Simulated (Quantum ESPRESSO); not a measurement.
# HfS2 (P-3m1) in Quantum ESPRESSO: a series of runs, part 3 of 3

Quantum ESPRESSO 7.5. Earlier steps stand in the parts before.

### 5 Phonons, BLYP

Contents of pw.in:

```
&CONTROL
  calculation = 'scf'
  prefix = 'pwscf'
  outdir = './tmp'
  pseudo_dir = './pseudo'
  tprnfor = .true.
  tstress = .true.
  disk_io = 'low'
/
&SYSTEM
  ibrav = 0
  nat = 3
  ntyp = 2
  ecutwfc = 58
  nbnd = 19
  input_dft = 'blyp'
  occupations = 'smearing'
  smearing = 'fd'
  degauss = 0.00367493
/
&ELECTRONS
  conv_thr = 6d-10
  electron_maxstep = 120
  mixing_beta = 0.5
/
ATOMIC_SPECIES
Hf   178.4900 Hf.upf
S     32.0600 S.upf
CELL_PARAMETERS angstrom
   3.6396641800    0.0000000000    0.0000000000
  -1.8198320900    3.1520416411    0.0000000000
   0.0000000000    0.0000000000    6.0555624700
ATOMIC_POSITIONS crystal
Hf     0.0000000000    0.0000000000    0.0000000000
S      0.3333333333    0.6666666667    0.2360479500
S      0.6666666667    0.3333333333    0.7639520500
K_POINTS automatic
6 6 4 0 0 1
```

Contents of relax.in:

```
&CONTROL
  calculation = 'vc-relax'
  prefix = 'pwscf'
  outdir = './tmp'
  pseudo_dir = './pseudo'
  tprnfor = .true.
  tstress = .true.
  disk_io = 'low'
  nstep = 40
  forc_conv_thr = 0.0001
  etot_conv_thr = 1d-06
/
&SYSTEM
  ibrav = 0
  nat = 3
  ntyp = 2
  ecutwfc = 58
  nbnd = 19
  input_dft = 'blyp'
  occupations = 'smearing'
  smearing = 'fd'
  degauss = 0.00367493
/
&ELECTRONS
  conv_thr = 6d-10
  electron_maxstep = 120
  mixing_beta = 0.5
/
&IONS
  ion_dynamics = 'bfgs'
/
&CELL
  cell_dynamics = 'bfgs'
  press = 0
  press_conv_thr = 0.2
/
ATOMIC_SPECIES
Hf   178.4900 Hf.upf
S     32.0600 S.upf
CELL_PARAMETERS angstrom
   3.6396641800    0.0000000000    0.0000000000
  -1.8198320900    3.1520416411    0.0000000000
   0.0000000000    0.0000000000    6.0555624700
ATOMIC_POSITIONS crystal
Hf     0.0000000000    0.0000000000    0.0000000000
S      0.3333333333    0.6666666667    0.2360479500
S      0.6666666667    0.3333333333    0.7639520500
K_POINTS automatic
6 6 4 0 0 1
```

Contents of scf2.in:

```
&CONTROL
  calculation = 'scf'
  prefix = 'pwscf'
  outdir = './tmp'
  pseudo_dir = './pseudo'
  tprnfor = .true.
  tstress = .true.
  disk_io = 'low'
/
&SYSTEM
  ibrav = 0
  nat = 3
  ntyp = 2
  ecutwfc = 58
  nbnd = 19
  input_dft = 'blyp'
  occupations = 'fixed'
/
&ELECTRONS
  conv_thr = 1d-13
  electron_maxstep = 120
  mixing_beta = 0.5
  startingpot = 'file'
  startingwfc = 'file'
/
ATOMIC_SPECIES
Hf   178.4900 Hf.upf
S     32.0600 S.upf
CELL_PARAMETERS angstrom
   3.7270993057    0.0000000000    0.0000000000
  -1.8635496529    3.2277626811    0.0000000000
   0.0000000000    0.0000000000    6.8922908338
ATOMIC_POSITIONS crystal
Hf     0.0000000000    0.0000000000    0.0000000000
S      0.3333333333    0.6666666667    0.2079557192
S      0.6666666667    0.3333333333    0.7920442808
K_POINTS automatic
6 6 4 0 0 1
```

Contents of ph.in:

```
phonons of HfS2
&INPUTPH
  prefix = 'pwscf'
  outdir = './tmp'
  tr2_ph = 1d-16
  fildyn = 'dyn'
  niter_ph = 60
  alpha_mix(1) = 0.7
  epsil = .true.
/
0.0000000000 0.0000000000 0.0000000000
```

Contents of dynmat.in:

```
&INPUT
  fildyn = 'dyn'
  asr = 'crystal'
  lperm = .true.
  filout = 'dynmat.disp'
  fileig = 'dynmat.eig'
/
```

Contents of dynmat_lo.in:

```
&INPUT
  fildyn = 'dyn'
  asr = 'crystal'
  filout = 'dynmat_lo.disp'
  fileig = 'dynmat_lo.eig'
  q(1) = 0
  q(2) = 0
  q(3) = 1
/
```

Potentials or basis: PseudoDojo 0.4.1 SR PBE standard.

Started as:

```console
$ OMP_NUM_THREADS=1 pw.x -in pw.in > pw.out
$ OMP_NUM_THREADS=1 pw.x -in relax.in > relax.out
$ OMP_NUM_THREADS=1 pw.x -in scf2.in > scf2.out
$ OMP_NUM_THREADS=1 ph.x -in ph.in > ph.out
$ OMP_NUM_THREADS=1 dynmat.x -in dynmat.in > dynmat.out
$ OMP_NUM_THREADS=1 dynmat.x -in dynmat_lo.in > dynmat_lo.out
```

pw.out:

```text
This program is part of the open-source Quantum ESPRESSO suite
     for quantum simulation of materials; please cite
         "P. Giannozzi et al., J. Phys.:Condens. Matter 21 395502 (2009);
         "P. Giannozzi et al., J. Phys.:Condens. Matter 29 465901 (2017);
         "P. Giannozzi et al., J. Chem. Phys. 152 154105 (2020);
     in publications or presentations arising from this work. More details at

     IMPORTANT: XC functional enforced from input :
     Exchange-correlation= BLYP
                           (   1   3   1   3   0   0   0)
     Any further DFT definition will be discarded
     Please, verify this is what you really want

     Message from routine setup:
     using ibrav=0 with symmetry is DISCOURAGED, use correct ibrav instead

     G-vector sticks info
     --------------------
     sticks:   dense  smooth     PW     G-vecs:    dense   smooth      PW
     Sum         757     757    223                27991    27991    4453

     Using Slab Decomposition

     bravais-lattice index     =            0
     lattice parameter (alat)  =       6.8780  a.u.
     unit-cell volume          =     468.8181 (a.u.)^3
     number of atoms/cell      =            3
     number of atomic types    =            2
     number of electrons       =        24.00
     number of Kohn-Sham states=           19
     kinetic-energy cutoff     =      58.0000  Ry
     charge density cutoff     =     232.0000  Ry
[... 193 lines left out ...]
     4.6238   4.8833   6.0869   6.4905   8.5179  10.7534  11.1188  12.6074
    12.8058  13.9640  14.3197

          k = 0.0000-0.5774 0.0751 (  3500 PWs)   bands (ev):

   -54.9550 -23.6946 -23.5676 -23.5509  -4.6533  -4.1928   2.4107   4.2513
     4.6553   4.8005   5.5485   5.9397   8.4680  11.0925  11.1368  13.3388
    13.4454  14.0745  14.8772

          k = 0.0000-0.5774 0.2254 (  3492 PWs)   bands (ev):

   -54.9550 -23.6946 -23.5677 -23.5509  -4.6933  -4.1386   2.3481   3.9463
     4.5809   4.8548   6.0643   6.1353   8.3677  11.0846  11.1617  13.1231
    13.1447  13.8624  14.4967

          k = 0.1667 0.2887 0.0751 (  3488 PWs)   bands (ev):
[... 55 lines left out ...]
   -54.9565 -23.6490 -23.5769 -23.5404  -4.7759  -4.4510   3.1224   3.7361
     4.6679   4.9546   6.0019   6.0364   8.5838  10.7705  10.9465  12.9941
    13.1067  13.9584  14.8779

          k =-0.1667 0.4811-0.0751 (  3488 PWs)   bands (ev):

   -54.9550 -23.6705 -23.5760 -23.5673  -4.5239  -4.3381   2.9014   3.9417
     4.5771   4.8681   5.1067   5.7299   9.3755  10.5676  11.0819  12.6064
    13.8374  14.5243  15.5968

          k =-0.1667 0.4811-0.2254 (  3496 PWs)   bands (ev):

   -54.9550 -23.6704 -23.5760 -23.5674  -4.5453  -4.3119   2.8511   3.7321
     4.5942   4.9957   5.2516   5.8866   9.2556  10.4938  11.1041  12.6221
    13.9996  14.3812  14.9209

     the Fermi energy is     7.7183 ev

!    total energy              =    -156.85250689 Ry
     estimated scf accuracy    <          9.5E-11 Ry
     smearing contrib. (-TS)   =      -0.00000002 Ry
     internal energy E=F+TS    =    -156.85250686 Ry

     The total energy is F=E-TS. E is the sum of the following terms:
     one-electron contribution =     -60.01352811 Ry
     hartree contribution      =      37.09357396 Ry
     xc contribution           =     -40.81581221 Ry
     ewald contribution        =     -93.11674049 Ry

     convergence has been achieved in  10 iterations

     Forces acting on atoms (cartesian axes, Ry/au):

     atom    1 type  1   force =     0.00000000    0.00000000    0.00000000
     atom    2 type  2   force =     0.00000000    0.00000000    0.01643136
     atom    3 type  2   force =     0.00000000    0.00000000   -0.01643136

     Total force =     0.023237     Total SCF correction =     0.000014

     Computing stress (Cartesian axis) and pressure

          total   stress  (Ry/bohr**3)                   (kbar)     P=       55.84
   0.00040448  -0.00000000   0.00000000           59.50       -0.00        0.00
  -0.00000000   0.00040448   0.00000000           -0.00       59.50        0.00
   0.00000000   0.00000000   0.00032979            0.00        0.00       48.51

=------------------------------------------------------------------------------=
   JOB DONE.
=------------------------------------------------------------------------------=
```

relax.out:

```text
This program is part of the open-source Quantum ESPRESSO suite
     for quantum simulation of materials; please cite
         "P. Giannozzi et al., J. Phys.:Condens. Matter 21 395502 (2009);
         "P. Giannozzi et al., J. Phys.:Condens. Matter 29 465901 (2017);
         "P. Giannozzi et al., J. Chem. Phys. 152 154105 (2020);
[... 589 lines left out ...]
  -0.00000000   0.00000524   0.00000000           -0.00        0.77        0.00
   0.00000000   0.00000000   0.00002189            0.00        0.00        3.22

=------------------------------------------------------------------------------=
   JOB DONE.
=------------------------------------------------------------------------------=
```

Hardware: 1 thread of Arm Neoverse V2, shared host.

What came out:

- Free energy: -2134.2053 eV
- Relaxed volume: 27.64 Å³/atom
- Relaxed cell: a = 3.727 Å, b = 3.727 Å, c = 6.892 Å, α = 90.00°, β = 90.00°, γ = 120.00°
- Space group after relaxing (to 0.05 Å): P-3m1 (No. 164)
- Pressure after relaxing: 0.2 GPa
- Electronic dielectric tensor (diagonal): 9.21, 9.21, 3.12
- Born charges (mean of the diagonal): Hf +5.22; S -2.70 e
- Highest phonon frequency at Γ, LO-TO splitting left out: 306 cm⁻¹
- Static dielectric tensor (diagonal): 57.44, 57.44, 3.40

Step by step:
```tsv
step	energy change (eV)	largest force (eV/Å)	pressure (GPa)	volume (Å³)
1	0.0000	0.4225	5.58	69.47
2	-0.0522	0.0210	2.25	71.47
3	-0.0645	0.2294	0.47	72.88
4	-0.0682	0.2510	0.01	73.51
5	-0.0719	0.2314	-0.19	74.02
6	-0.0762	0.1810	-0.28	74.62
7	-0.0808	0.0954	-0.24	75.41
8	-0.0849	0.0238	-0.06	76.44
9	-0.0878	0.0818	0.09	77.08
10	-0.0922	0.1257	0.26	77.87
11	-0.0984	0.1492	0.42	78.93
12	-0.1055	0.1356	0.51	80.45
13	-0.1098	0.0658	0.37	82.17
14	-0.1103	0.0190	0.15	82.68
15	-0.1103	0.0001	0.02	82.87
16	-0.1103	0.0012	0.00	82.92
```

Final structure:
```
Hf S
1.0
     3.72710    0.00000    0.00000
    -1.86355    3.22776    0.00000
     0.00000    0.00000    6.89229
Hf S
1 2
Direct
  0.00000 0.00000 0.00000
  0.33333 0.66667 0.20796
  0.66667 0.33333 0.79204
```

Phonon frequencies in cm⁻¹ (negative: imaginary):
```csv
q point,frequencies
"(0.000, 0.000, 0.000)",9 9 10 116 116 243 243 287 306
```

Electronic dielectric tensor:
```
9.21 0.00 0.00
0.00 9.21 0.00
0.00 0.00 3.12
```

Born effective charge tensors (e):
atom 1, Hf
```
7.15 0.00 0.00
0.00 7.15 0.00
0.00 0.00 1.36
```
atom 2, S
```
-3.71  0.00  0.00
 0.00 -3.71  0.00
 0.00  0.00 -0.68
```
atom 3, S
```
-3.71  0.00  0.00
 0.00 -3.71  0.00
 0.00  0.00 -0.68
```

Optical modes at Γ, degenerate ones joined, polar ones without the macroscopic field:
| cm⁻¹ | components | symmetry | active in | IR intensity, summed ((D/Å)²/amu) |
| --- | --- | --- | --- | --- |
| 117 | 2 | Eu | IR | 51.24 |
| 243 | 2 | Eg | Raman | 0.00 |
| 288 | 1 | A2u | IR | 0.90 |
| 306 | 1 | A1g | Raman | 0.00 |

Zone-centre frequencies without and with the macroscopic field along z (cm⁻¹):
```
                optical modes in rising order
       without        117 117 243 243 288 306
with the field        117 117 243 243 300 306
```

Static dielectric tensor, electrons and zone-centre modes:
```
57.44  0.00  0.00
 0.00 57.44  0.00
 0.00  0.00  3.40
```

Caveat: the mesh is thin for the dielectric tensor, Born charges and intensities, which usually come out too large; the potentials were made for another functional, which shifts forces and pressure; the volume moved by over 15 % at a fixed basis, so the end points are rough; the layers were relaxed without a dispersion term, so their spacing and the soft interlayer modes are unreliable; the Born charges break their sum rule by 0.18 e, a sign of too thin a mesh; this functional lacks dispersion, which binds the layers, so the pressure and a relaxed spacing across them are unreliable, and here the layers came unbound. The run has no spin-orbit coupling, so splittings on Hf are missing.

### 6 Overview

| level | pressure (GPa) |
| --- | --- |
| RPBE | 2.7 |
| WC | 0.0 |
| AM05 | -0.6 |
| BLYP | 0.2 |

Alike in all rows: task phonons; potentials or basis PseudoDojo 0.4.1 SR PBE standard; no spin polarisation; cell relaxed; k mesh 6 × 6 × 4, shifted; cutoff (eV) 789; smearing fermi-dirac 0.05 eV.

Caveats: the potentials were made for another functional, which shifts forces and pressure; this functional lacks dispersion, which binds the layers, so the pressure and a relaxed spacing across them are unreliable (some runs); the layers were relaxed without a dispersion term, so their spacing and the soft interlayer modes are unreliable (some runs); the volume moved by over 15 % at a fixed basis, so the end points are rough (some runs); this functional lacks dispersion, which binds the layers, so the pressure and a relaxed spacing across them are unreliable, and here the layers came unbound (some runs).

Total energies depend on the potentials used, so only differences within one code and one set of settings carry meaning.
